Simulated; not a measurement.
Crystal: NbTe2.

```xyz
3
Lattice="3.7205 0.0000 0.0000 -1.8602 3.2220 0.0000 0.0000 0.0000 7.1483" Properties=species:S:1:pos:R:3 pbc="T T T"
Te    0.0000    2.1480    1.8183
Te    1.8602    1.0740    5.3300
Nb    0.0000    0.0000    0.0000
```

Measurements of this composition are mostly on another form, of space group No. 12.

```yaml
Program: an electronic-structure code
Task: relaxation of cell and atoms
Functional: PBEsol
Dispersion: D4
Potentials_or_basis: built-in PAW
Cutoff: "420 eV (not typed: the program's choice for these potentials)"
k_mesh: 8 × 8 × 4
Occupations: fermi-dirac, width 0.05 eV
Spin: no spin polarisation
```

At the start: volume 28.56 Å³/atom.

Where does the relaxation end?

It ends after 8 steps and the volume is 24.53 Å³/atom (-14.1 %); space group P-3m1 (No. 164, to 0.05 Å).

The path:
```tsv
step	energy change (eV)	largest force (eV/Å)	volume (Å³)
1	0.0000	0.1283	85.69
2	-0.1448	0.3299	75.03
3	-0.1832	0.0967	74.19
4	-0.1886	0.1863	73.79
5	-0.1913	0.0019	73.31
6	-0.1914	0.0071	73.73
7	-0.1914	0.0003	73.60
8	-0.1897	0.0007	73.60
```

Final structure:
```
Te Nb
1.0
     3.60339    0.00000    0.00000
    -1.80170    3.12063    0.00000
     0.00000    0.00000    6.54510
Te Nb
2 1
Direct
  0.33333 0.66667 0.27957
  0.66667 0.33333 0.72043
  0.00000 0.00000 0.00000
```

Caveat: the plane-wave basis is chosen anew once the cell has moved, so the energies of steps on either side of that aren't comparable; the PAW data sets come from PBE, with cores solved anew for the run's functional, which leaves a small shift of forces and pressure.

Run time: the PBEsol+D4 cell relaxation behind this (3 atoms in its input) needed 33 s (wall time) on 2 threads of Intel Xeon at 2.7 GHz, with a peak memory of 0.45 GiB. The command was `dft run input.yaml --threads 2 --pin off --max-ram 5632MiB --backend cpu --events-out ev --progress --plain --runs-dir out`. The host was shared, so the time is rough. The program was a development build.
